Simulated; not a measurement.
# MnPt: the effect of functional

MnPt:

```
Pt Mn
1.0
     2.86724    0.00000    0.00000
     0.00000    2.86724    0.00000
     0.00000    0.00000    3.70816
Pt Mn
1 1
Direct
  0.50000 0.50000 0.50000
  0.00000 0.00000 0.00000
```

The cell isn't the ideal one: volume scaled by 1.04.

Alike in all runs:

```yaml
Program: an electronic-structure code
Task: single point
Potentials_or_basis: built-in PAW
k_mesh: 9 × 9 × 7
Occupations: fermi-dirac, width 0.05 eV
Spin: collinear spin, ferromagnetic start
Starting_moments: "[0.0, 4.0] μB"
```

```csv
functional,cutoff,pressure (GPa),moment (μB)
LDA,420 eV (not typed: the program's choice for these potentials),?,?
PBEsol,420 eV (not typed: the program's choice for these potentials),-9.6,4.26
r2SCAN,500 eV (not typed: the program's choice for these potentials),-2.9,4.43
```

Task: What does the run with functional LDA give?

Result: Pressure -16.1 GPa; moment 4.15 μB.

Caveats: the PAW data sets come from PBE, with cores solved anew for the run's functional, which leaves a small shift of forces and pressure; the magnetic or orbital state may not be the lowest (some runs).

Wall times with 2 atoms in the input: PBEsol single point, 5.1 s; LDA single point, 6.4 s; r2SCAN single point, 16 s. They ran on 2 threads of AMD EPYC (Zen 3). The times give a sense of scale, and aren't a controlled comparison. The hosts were shared, and the program was a development build.
